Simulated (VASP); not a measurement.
# ZrO2 (Fm-3m) in VASP: settings compared

The runs below take ZrO2 through single point, with PBEsol, r2SCAN.

All numbers are computed with VASP 6.6.1; they aren't measurements. Logs are shortened: lines on timing, memory, paths and dates and some standing lists are left out, and cuts for length are marked.

## 1. The crystal as given

It takes space group Fm-3m (No. 225, cubic). The conventional cell has a = 5.066 Å, b = 5.066 Å, c = 5.066 Å, α = 90.00°, β = 90.00°, γ = 90.00°. Around Zr (site symmetry m-3m) lie 8 O at 2.19 Å. Around O (site symmetry -43m) lie 4 Zr at 2.19 Å.

Measurements of this composition are mostly on another form, of space group No. 14.

## 2. Single point, PBEsol

INCAR reads:

```
SYSTEM = ZrO2
PREC = Accurate ; ENCUT = 520
EDIFF = 1E-6 ; ISMEAR = 0
SIGMA = 0.5 ; LREAL = .False.
LASPH = .True. ; NELM = 80
ALGO = Normal ; ISIF = 2
LWAVE = .False. ; LCHARG = .False.
GGA = PS
```

KPOINTS reads:

```
regular mesh
0
Gamma
  8 8 8
  0 0 0
```

POSCAR reads:

```
ZrO2
1.0
    0.0000000000      2.5328900000      2.5328900000
    2.5328900000      0.0000000000      2.5328900000
    2.5328900000      2.5328900000      0.0000000000
Zr O
1 2
Direct
    0.0000000000      0.0000000000      0.0000000000
    0.2500000000      0.2500000000      0.2500000000
    0.7500000000      0.7500000000      0.7500000000
```

Potentials or basis: VASP PAW PBE potentials, release 64 (Zr_sv, O).

On the command line:

```sh
> cat potpaw_PBE.64/Zr_sv/POTCAR potpaw_PBE.64/O/POTCAR > POTCAR
> mpirun -np 1 vasp_std > vasp.out
```

OUTCAR:

```text
SYSTEM = ZrO2
   PREC = Accurate
   ENCUT = 520
   EDIFF = 1E-6
   ISMEAR = 0
   LREAL = .False.
   LASPH = .True.
   NELM = 80
   ISIF = 2
   GGA = PS

 ion  position               nearest neighbor table
   1  0.000  0.000  0.000-   3 2.19   3 2.19   3 2.19   2 2.19   3 2.19   2 2.19   2 2.19   2 2.19

   2  0.250  0.250  0.250-   1 2.19   1 2.19   1 2.19   1 2.19
   3  0.750  0.750  0.750-   1 2.19   1 2.19   1 2.19   1 2.19

  LATTYP: Found a face centered cubic cell.
 ALAT       =     5.0657800000

  Lattice vectors:

 A1 = (   0.0000000000,   2.5328900000,   2.5328900000)
 A2 = (   2.5328900000,   0.0000000000,   2.5328900000)
 A3 = (   2.5328900000,   2.5328900000,   0.0000000000)

Analysis of symmetry for initial positions (statically):
=====================================================================
 Subroutine PRICEL returns:
 Original cell was already a primitive cell.

 Routine SETGRP: Setting up the symmetry group for a
 face centered cubic supercell.

 Subroutine GETGRP returns: Found 48 space group operations
 (whereof 48 operations were pure point group operations)
 out of a pool of 48 trial point group operations.

The static configuration has the point symmetry O_h .

Analysis of symmetry for dynamics (positions and initial velocities):
=====================================================================
 Subroutine PRICEL returns:
 Original cell was already a primitive cell.

 Routine SETGRP: Setting up the symmetry group for a
 face centered cubic supercell.

 Subroutine GETGRP returns: Found 48 space group operations
 (whereof 48 operations were pure point group operations)
 out of a pool of 48 trial point group operations.

The dynamic configuration has the point symmetry O_h .

 Subroutine INISYM returns: Found 48 space group operations
 (whereof 48 operations are pure point group operations),
 and found     1 'primitive' translations

----------------------------------------------------------------------------------------

                                     Primitive cell

  volume of cell :      32.4997

  direct lattice vectors                    reciprocal lattice vectors
     0.000000000  2.532890000  2.532890000    -0.197402967  0.197402967  0.197402967
     2.532890000  0.000000000  2.532890000     0.197402967 -0.197402967  0.197402967
     2.532890000  2.532890000  0.000000000     0.197402967  0.197402967 -0.197402967

  length of vectors
     3.582047390  3.582047390  3.582047390     0.341911968  0.341911968  0.341911968

  position of ions in fractional coordinates (direct lattice)
     0.000000000  0.000000000  0.000000000
     0.250000000  0.250000000  0.250000000
     0.750000000  0.750000000  0.750000000

  ion indices of the primitive-cell ions
   primitive index   ion index
                 1           1
                 2           2
                 3           3

----------------------------------------------------------------------------------------

 KPOINTS: regular mesh

Automatic generation of k-mesh.
 Grid dimensions read from file:
 generate k-points for:    8    8    8

 Generating k-lattice:

  Cartesian coordinates                     Fractional coordinates (reciprocal lattice)
    -0.024675371  0.024675371  0.024675371     0.125000000  0.000000000  0.000000000
     0.024675371 -0.024675371  0.024675371     0.000000000  0.125000000  0.000000000
     0.024675371  0.024675371 -0.024675371     0.000000000  0.000000000  0.125000000

  Length of vectors
     0.042738996  0.042738996  0.042738996

  Shift w.r.t. Gamma in fractional coordinates (k-lattice)
     0.000000000  0.000000000  0.000000000

 Subroutine IBZKPT returns following result:
 ===========================================

 Found     29 irreducible k-points:

 Following reciprocal coordinates:
            Coordinates               Weight
  0.000000  0.000000  0.000000      1.000000
  0.125000  0.000000  0.000000      8.000000
  0.250000  0.000000  0.000000      8.000000
  0.375000  0.000000  0.000000      8.000000
  0.500000  0.000000  0.000000      4.000000
  0.125000  0.125000  0.000000      6.000000
[... 16 lines left out ...]
  0.500000  0.250000  0.125000     48.000000
 -0.375000  0.250000  0.125000     24.000000
 [... further k-points ...]
   k-points           NKPTS =     29   k-points in BZ     NKDIM =     29   number of bands    NBANDS=     16
   number of dos      NEDOS =    301   number of ions     NIONS =      3
   total plane-waves  NPLWV =  21952
   dimension x,y,z NGX =    28 NGY =   28 NGZ =   28
   dimension x,y,z NGXF=    56 NGYF=   56 NGZF=   56
   ions per type =               1   2
   NGX,Y,Z   is equivalent  to a cutoff of  13.00, 13.00, 13.00 a.u.
   NGXF,Y,Z  is equivalent  to a cutoff of  25.99, 25.99, 25.99 a.u.
 SYSTEM =  ZrO2
   PREC   = accura    normal or accurate (medium, high low for compatibility)
   ISTART =      0    job   : 0-new  1-cont  2-samecut
   ICHARG =      2    charge: 1-file 2-atom 10-const
   ISPIN  =      1    spin polarized calculation?
   LNONCOLLINEAR =      F non collinear calculations
   LSORBIT =      F    spin-orbit coupling
   LASPH  =      T    aspherical Exc in radial PAW
   ENCUT  =  520.0 eV  38.22 Ry    6.18 a.u.   6.66  6.66  6.66*2*pi/ulx,y,z
   NELM   =     80;   NELMIN=  2; NELMDL= -5     # of ELM steps
   EDIFF  = 0.1E-05   stopping-criterion for ELM
   LREAL  =      F    real-space projection
   EDIFFG = 0.1E-04   stopping-criterion for IOM
   NSW    =      0    number of steps for IOM
   IBRION =     -1    ionic relax: 0-MD 1-quasi-New 2-CG
   NFREE  =      0    steps in history (QN), initial steepest desc. (CG)
   ISIF   =      2    stress and relaxation
   ISYM   =      2    0-nonsym 1-usesym 2-fastsym
   POTIM  = 0.5000    time-step for ionic-motion
   TEBEG  =    0.0;   TEEND  =   0.0 temperature during run
   PSTRESS=    0.0 pullay stress
   NELECT =      24.0000    total number of electrons
   NUPDOWN=      -1.0000    fix difference up-down
   EMIN   =  10.00;   EMAX   =-10.00  energy-range for DOS
   EFERMI =   0.00;   METHOD = LEGACY
   ISMEAR =     0;   SIGMA  =   0.50  broadening in eV -4-tet -1-fermi 0-gaus
   EFERMI_NEDOS =   21; number of points for ismear=-14 and -15
   IALGO  =     38    algorithm
   IMIX   =      4    mixing-type and parameters
     AMIX     =   0.40;   BMIX     =  1.00
     AMIX_MAG =   1.60;   BMIX_MAG =  1.00
  volume/ion in A,a.u.               =      10.83        73.11
  Fermi-wavevector in a.u.,A,eV,Ry     =   1.479741  2.796304 29.791754  2.189632
  Thomas-Fermi vector in A             =   2.593861
   LORBIT       =      0    0 simple, 1 ext, 2 COOP (PROOUT), +10 PAW based schemes
   GGA     = PS    functional components
   LHFCALC =     F    Hartree Fock is set to
   AEXX    =    0.0000 exact exchange contribution
   IVDW    =     0    specifies the selected vdW correction
   LEPSILON=     F    determine dielectric tensor
   LRPA    =     F    only Hartree local field effects (RPA)
 non-spin polarized calculation
 Gauss-broadening in eV      SIGMA  =   0.50
  energy-cutoff  :      520.00
  volume of cell :       32.50
 maximum number of plane-waves:       893
   NGX = 13   NGY = 13   NGZ = 13

 number of electron      23.9999991 magnetization

 Free energy of the ion-electron system (eV)
  ---------------------------------------------------
  ext. energy  EPLUGINS =         0.00000000
  ---------------------------------------------------
  free energy    TOTEN  =       -29.92456138 eV

  energy without entropy =      -29.92456130  energy(sigma->0) =      -29.92456134

 E-fermi :   8.9416     XC(G=0): -12.1342

 val. band max:        7.2511945497   @ k =   0.5000   0.5000   0.0000
 cond. band min:      10.5709991310   @ k =   0.0000   0.0000   0.0000
 fundamental gap:      3.3198045812
 Fermi energy:         8.9416215548

 k-point     1 :       0.0000    0.0000    0.0000
  band No.  band energies     occupation
      1     -40.6316      2.00000
      2     -18.4949      2.00000
      3     -18.4949      2.00000
      4     -18.4949      2.00000
      5     -10.9579      2.00000
      6      -8.2924      2.00000
[... 8 lines left out ...]
     15      13.7285      0.00000
     16      16.8277      0.00000

 k-point     2 :       0.1250    0.0000    0.0000
  band No.  band energies     occupation
      1     -40.6240      2.00000
      2     -18.6178      2.00000
      3     -18.5062      2.00000
      4     -18.5062      2.00000
      5     -10.7268      2.00000
      6      -8.4582      2.00000
[... 8 lines left out ...]
     15      14.2054      0.00000
     16      16.2750      0.00000

 k-point     3 :       0.2500    0.0000    0.0000
  band No.  band energies     occupation
      1     -40.6057      2.00000
      2     -18.8929      2.00000
      3     -18.5333      2.00000
      4     -18.5333      2.00000
      5     -10.2360      2.00000
      6      -8.7471      2.00000
[... 8 lines left out ...]
     15      14.0769      0.00000
     16      16.1411      0.00000

 k-point     4 :       0.3750    0.0000    0.0000
  band No.  band energies     occupation
      1     -40.5873      2.00000
      2     -19.1433      2.00000
      3     -18.5601      2.00000
      4     -18.5601      2.00000
      5      -9.9733      2.00000
      6      -8.7489      2.00000
[... 8 lines left out ...]
     15      13.4826      0.00000
     16      15.9107      0.00000

 k-point     5 :       0.5000    0.0000    0.0000
  band No.  band energies     occupation
      1     -40.5797      2.00000
      2     -19.2412      2.00000
      3     -18.5712      2.00000
      4     -18.5712      2.00000
      5      -9.9689      2.00000
      6      -8.6276      2.00000
[... 8 lines left out ...]
     15      13.4741      0.00000
     16      16.1009      0.00000

 k-point     6 :       0.1250    0.1250    0.0000
  band No.  band energies     occupation
      1     -40.6215      2.00000
      2     -18.6319      2.00000
      3     -18.5232      2.00000
      4     -18.5232      2.00000
      5     -10.6433      2.00000
      6      -8.5182      2.00000
[... 8 lines left out ...]
     15      14.4184      0.00000
     16      16.2513      0.00000

 k-point     7 :       0.2500    0.1250    0.0000
  band No.  band energies     occupation
      1     -40.6068      2.00000
      2     -18.8354      2.00000
      3     -18.5553      2.00000
      4     -18.5543      2.00000
      5     -10.2100      2.00000
      6      -8.7871      2.00000
[... 8 lines left out ...]
     15      14.5264      0.00000
     16      15.9020      0.00000

 k-point     8 :       0.3750    0.1250    0.0000
  band No.  band energies     occupation
      1     -40.5884      2.00000
      2     -19.0685      2.00000
      3     -18.6066      2.00000
      4     -18.5811      2.00000
      5      -9.8343      2.00000
      6      -8.9017      2.00000
[... 8 lines left out ...]
     15      13.7456      0.00000
     16      15.5765      0.00000

 k-point     9 :       0.5000    0.1250    0.0000
  band No.  band energies     occupation
      1     -40.5772      2.00000
      2     -19.1973      2.00000
      3     -18.6521      2.00000
      4     -18.5881      2.00000
      5      -9.8023      2.00000
      6      -8.7426      2.00000
[... 8 lines left out ...]
     15      13.4813      0.00000
     16      15.3188      0.00000
[... 172 lines left out ...]
 k-point    19 :       0.5000    0.3750    0.0000
  band No.  band energies     occupation
      1     -40.5651      2.00000
      2     -19.2366      2.00000
      3     -18.7341      2.00000
      4     -18.6689      2.00000
      5      -9.4710      2.00000
      6      -8.8482      2.00000
[... 8 lines left out ...]
     15      13.4983      0.00000
     16      14.4575      0.00000

 k-point    20 :      -0.3750    0.3750    0.0000
  band No.  band energies     occupation
      1     -40.5640      2.00000
      2     -19.1400      2.00000
      3     -18.8822      2.00000
      4     -18.6484      2.00000
      5      -9.3777      2.00000
      6      -8.9012      2.00000
[... 8 lines left out ...]
     15      13.5328      0.00000
     16      14.0817      0.00000

 k-point    21 :       0.5000    0.5000    0.0000
  band No.  band energies     occupation
      1     -40.5626      2.00000
      2     -19.2995      2.00000
      3     -18.6854      2.00000
      4     -18.6854      2.00000
      5      -9.5696      2.00000
      6      -8.7059      2.00000
[... 8 lines left out ...]
     15      13.2079      0.00000
     16      14.6634      0.00000

 k-point    22 :       0.3750    0.2500    0.1250
  band No.  band energies     occupation
      1     -40.5921      2.00000
      2     -18.9782      2.00000
      3     -18.6545      2.00000
      4     -18.5690      2.00000
      5      -9.7775      2.00000
      6      -9.0141      2.00000
[... 8 lines left out ...]
     15      14.3432      0.00000
     16      14.8818      0.00000

 k-point    23 :       0.5000    0.2500    0.1250
  band No.  band energies     occupation
      1     -40.5773      2.00000
      2     -19.0962      2.00000
      3     -18.7548      2.00000
      4     -18.5997      2.00000
      5      -9.5220      2.00000
      6      -9.0178      2.00000
[... 8 lines left out ...]
     15      13.8050      0.00000
     16      14.6764      0.00000

 k-point    24 :      -0.3750    0.2500    0.1250
  band No.  band energies     occupation
      1     -40.5711      2.00000
      2     -19.1402      2.00000
      3     -18.7967      2.00000
      4     -18.6148      2.00000
      5      -9.5429      2.00000
      6      -8.8783      2.00000
[... 8 lines left out ...]
     15      13.5231      0.00000
     16      14.7044      0.00000

 [... further k-points ...]
[... 5 lines left out ...]
  --------------------------------------------------------------------------------------
  -------------------------------------------------------------------------------------
  Total        0.0460480      0.0460480      0.0460480      0.0000000      0.0000000     -0.0000000
  in kB        2.2700877      2.2700877      2.2700877      0.0000000      0.0000000     -0.0000000
  external PRESSURE =       2.2700877 kB  Pullay stress =       0.0000000 kB

 VOLUME and BASIS-vectors are now :
 -----------------------------------------------------------------------------
  energy-cutoff  :      520.00
  volume of cell :       32.50
      direct lattice vectors                 reciprocal lattice vectors
     0.000000000  2.532890000  2.532890000    -0.197402967  0.197402967  0.197402967
     2.532890000  0.000000000  2.532890000     0.197402967 -0.197402967  0.197402967
     2.532890000  2.532890000  0.000000000     0.197402967  0.197402967 -0.197402967

 POSITION                                       TOTAL-FORCE (eV/Angst)
 -----------------------------------------------------------------------------------
      0.00000      0.00000      0.00000         0.000000      0.000000     -0.000000
      1.26645      1.26645      1.26645        -0.000000     -0.000000      0.000000
      3.79934      3.79934      3.79934         0.000000      0.000000     -0.000000
 -----------------------------------------------------------------------------------
    total drift:                                0.000000      0.000000      0.000000

  FREE ENERGIE OF THE ION-ELECTRON SYSTEM (eV)
  ---------------------------------------------------
  free  energy   TOTEN  =       -29.9245613804 eV

  energy  without entropy=      -29.9245613036  energy(sigma->0) =      -29.92456134
```

Run time: 17 s. Hardware: 1 thread of AMD EPYC 7R13 (Zen 3), shared host; peak memory 0.13 GiB.

What came out:

- Free energy: -29.9246 eV
- Pressure: 0.2 GPa
- Band gap on the k mesh: 3.32 eV, indirect (least direct gap 3.76 eV)

Caveat: the PAW data sets were made with another functional, which shifts forces and pressure a little.

## 3. Single point, PBEsol

INCAR reads:

```
SYSTEM = ZrO2
PREC = Accurate ; ENCUT = 900
EDIFF = 1E-6 ; ISMEAR = 0
SIGMA = 0.02 ; LREAL = .False.
LASPH = .True. ; NELM = 80
ALGO = Normal ; ISIF = 2
LWAVE = .False. ; LCHARG = .False.
GGA = PS
```

KPOINTS is that of step 2.

POSCAR is that of step 2.

Potentials or basis: VASP PAW PBE potentials, release 64 (Zr_sv, O_h).

On the command line:

```sh
> cat potpaw_PBE.64/Zr_sv/POTCAR potpaw_PBE.64/O_h/POTCAR > POTCAR
> mpirun -np 1 vasp_std > vasp.out
```

Run time: 30 s. Hardware: 1 thread of AMD EPYC 7R13 (Zen 3), shared host; peak memory 0.19 GiB.

The run converged. Its results:

* Free energy: -29.9398 eV
* Pressure: -0.3 GPa
* Band gap on the k mesh: 3.32 eV, indirect (least direct gap 3.76 eV)

Levels at points of the mesh, in eV from the valence-band top:
```
           k point  band 10  band 11  band 12  band 13  band 14  band 15
(0.00, 0.00, 0.00)    -0.55    -0.55    -0.55     3.32     3.32     6.48
(0.50, 0.00, 0.00)    -2.52    -1.67    -1.67     4.00     4.00     6.22
(0.50, 0.50, 0.00)    -1.54    -1.54     0.00     3.76     4.78     5.96
```

Caveat: the cutoff is under 1.25 times the usual one of these potentials, so pressure, stress and relaxed cells hold a basis-set (Pulay) error; the PAW data sets were made with another functional, which shifts forces and pressure a little. As with any semilocal functional, this PBEsol gap is likely too small.

## 4. Single point, r2SCAN

INCAR reads:

```
SYSTEM = ZrO2
PREC = Accurate ; ENCUT = 520
EDIFF = 1E-6 ; ISMEAR = 0
SIGMA = 0.02 ; LREAL = .False.
LASPH = .True. ; NELM = 80
ALGO = Normal ; ISIF = 2
LWAVE = .False. ; LCHARG = .False.
METAGGA = R2SCAN ; LMIXTAU = .True.
```

KPOINTS is that of step 3.

POSCAR is that of step 3.

Potentials or basis: VASP PAW PBE potentials, release 64 (Zr_sv, O).

On the command line:

```sh
> cat potpaw_PBE.64/Zr_sv/POTCAR potpaw_PBE.64/O/POTCAR > POTCAR
> mpirun -np 1 vasp_std > vasp.out
```

Wall time 81 s (1 thread of AMD EPYC 7R13 (Zen 3), shared host); peak memory 0.14 GiB.

It converged, with:

```
Free energy            : -45.8490 eV
Pressure               : 4.1 GPa
Band gap on the k mesh : 3.91 eV, indirect (least direct gap 4.33 eV)
```

Levels at points of the mesh, in eV from the valence-band top:
```tsv
k point	band 8	band 9	band 10	band 11	band 12	band 13	band 14	band 15	band 16
(0.00, 0.00, 0.00)	-5.40	-5.40	-0.55	-0.55	-0.55	3.91	3.91	7.29	10.15
(0.50, 0.00, 0.00)	-4.34	-2.62	-2.51	-1.69	-1.69	4.55	4.55	6.76	9.20
(0.50, 0.50, 0.00)	-3.25	-3.25	-1.54	-1.54	0.00	4.33	5.33	6.52	7.95
```

Caveat: the PAW data sets were made with another functional, which shifts forces and pressure a little. A k mesh can miss the band edges.

## 5. The runs side by side

| level | potentials or basis | cutoff (eV) | smearing | gap on the mesh (eV) | pressure (GPa) |
| --- | --- | --- | --- | --- | --- |
| PBEsol | VASP PAW PBE potentials, release 64 (Zr_sv, O) | 520 | gaussian 0.5 eV | 3.32 | 0.2 |
| PBEsol | VASP PAW PBE potentials, release 64 (Zr_sv, O_h) | 900 | gaussian 0.02 eV | 3.32 | -0.3 |
| r2SCAN | VASP PAW PBE potentials, release 64 (Zr_sv, O) | 520 | gaussian 0.02 eV | 3.91 | 4.1 |

Alike in all rows: task single point; no spin polarisation; cell as given; k mesh 8 × 8 × 8.

Caveats: the PAW data sets were made with another functional, which shifts forces and pressure a little; the cutoff is under 1.25 times the usual one of these potentials, so pressure, stress and relaxed cells hold a basis-set (Pulay) error (some runs).

Total energies depend on the potentials used, so only differences within one code and one set of settings carry meaning.
